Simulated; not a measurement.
# ZrO2: the band gap up the ladder of functionals

The task here is to estimate one member of a computed series from the others.

Code: an electronic-structure code. PAW datasets, plane waves. The values are computed, spin-unpolarised, and not measurements.

### The structure to begin with

The cell was relaxed beforehand with r2SCAN.

It is orthorhombic, Pnma (No. 62); conventional cell a = 5.577 Å, b = 3.349 Å, c = 6.497 Å, 10.11 Å³ an atom. Around Zr lie 7 O at 2.15–2.30 Å; around O lie 3 Zr at 2.16–2.30 Å; around O lie 4 Zr at 2.15–2.17 Å.

The structure in full:

```xyz
12
Lattice="5.5771 0.0000 0.0000 0.0000 3.3495 0.0000 0.0000 0.0000 6.4969" Properties=species:S:1:pos:R:3 pbc="T T T"
Zr    4.1952    0.8374    0.7057
Zr    1.3819    2.5121    5.7911
Zr    1.4066    0.8374    2.5427
Zr    4.1705    2.5121    3.9542
O     5.4464    2.5121    2.2080
O     0.1307    0.8374    4.2888
O     2.6578    2.5121    1.0404
O     2.9193    0.8374    5.4565
O     4.7994    2.5121    6.0051
O     0.7777    0.8374    0.4917
O     2.0109    2.5121    3.7402
O     3.5662    0.8374    2.7567
```

The first run:

input.yaml reads:

```yaml
crystal:
  lattice:
    - [5.5770997221, 0.0, 0.0]
    - [0.0, 3.3494727462, 0.0]
    - [0.0, 0.0, 6.4968728792]
  atoms:
    - { symbol: Zr, position: [0.7522133577, 0.25, 0.1086290427] }
    - { symbol: Zr, position: [0.2477866423, 0.75, 0.8913709573] }
    - { symbol: Zr, position: [0.2522133577, 0.25, 0.3913709573] }
    - { symbol: Zr, position: [0.7477866423, 0.75, 0.6086290427] }
    - { symbol: O, position: [0.9765638784, 0.75, 0.3398614727] }
    - { symbol: O, position: [0.0234361216, 0.25, 0.6601385273] }
    - { symbol: O, position: [0.4765638784, 0.75, 0.1601385273] }
    - { symbol: O, position: [0.5234361216, 0.25, 0.8398614727] }
    - { symbol: O, position: [0.8605599033, 0.75, 0.9243119901] }
    - { symbol: O, position: [0.1394400967, 0.25, 0.0756880099] }
    - { symbol: O, position: [0.3605599033, 0.75, 0.5756880099] }
    - { symbol: O, position: [0.6394400967, 0.25, 0.4243119901] }
kpoints:
  mp_grid: { grid: [6, 8, 4] }
  band_path:
    path:
      - [[0.0, 0.0, 0.0], [0.5, -6.419253065353e-34, -4.075814417713e-34], [0.5, 0.5, -1.697646613194e-18], [-2.802610837003e-49, 0.5, -1.697646613194e-18], [0.0, 0.0, 0.0], [-9.933868423791e-51, -4.774280177021e-36, 0.5], [0.5, -6.178168215729e-34, 0.5], [0.5, 0.5, 0.5], [-3.09404004018e-49, 0.5, 0.5], [-9.933868423791e-51, -4.774280177021e-36, 0.5]]
      - [[0.5, -6.419253065353e-34, -4.075814417713e-34], [0.5, -6.178168215729e-34, 0.5]]
      - [[-2.802610837003e-49, 0.5, -1.697646613194e-18], [-3.09404004018e-49, 0.5, 0.5]]
      - [[0.5, 0.5, -1.697646613194e-18], [0.5, 0.5, 0.5]]
    npoints: 10
hamiltonian:
  xc: pbe
scf:
  occupations: { method: fermi_dirac, width: 0.02 }
  n_extra_bands: 7
output:
  forces: true
  stress: true
  eigenvalues: true
```

Among the steps run: PBE band path; Single point with r2SCAN; HSE06 at the same geometry; PBE+SOC; PBE0.

One table of the session follows, with a row left open; its other results are not shown here.

```
  level  gap (eV)
    PBE      2.96
 r2SCAN      3.45
  HSE06      4.44
PBE+SOC         ?
   PBE0      5.19
```

Estimate the missing values for PBE+SOC.

The run gave: gap (eV): 2.94. In the column «gap (eV)» it is the lowest.

Meshes: PBE 6×8×4, r2SCAN 6×8×4, HSE06 4×4×2, PBE+SOC 6×8×4, PBE0 4×4×2

Against HSE06, PBE is short by 1.48 eV, at 67 % of it, and r2SCAN 78 %. PBE0 lies 0.76 eV above HSE06, which differs from it by screening the long-range exchange.

To keep in mind: Warnings in the runs' records: stress exchange threshold loose, stress scf threshold loose.

Run times: 5 timed runs behind this (inputs of 12 atoms) took 3.5 to 38 s of wall time each (median 6.6 s), on one NVIDIA H100 GPU, with 2 threads of AMD EPYC 7R13 (Zen 3). Among them: r2SCAN single point, 3.5 s; PBE band structure, 3.6 s; HSE06 single point, 37 s; PBE0 single point, 38 s. Each time covers all that its run computed. The hosts were shared, so the times are rough. The program was a development build.
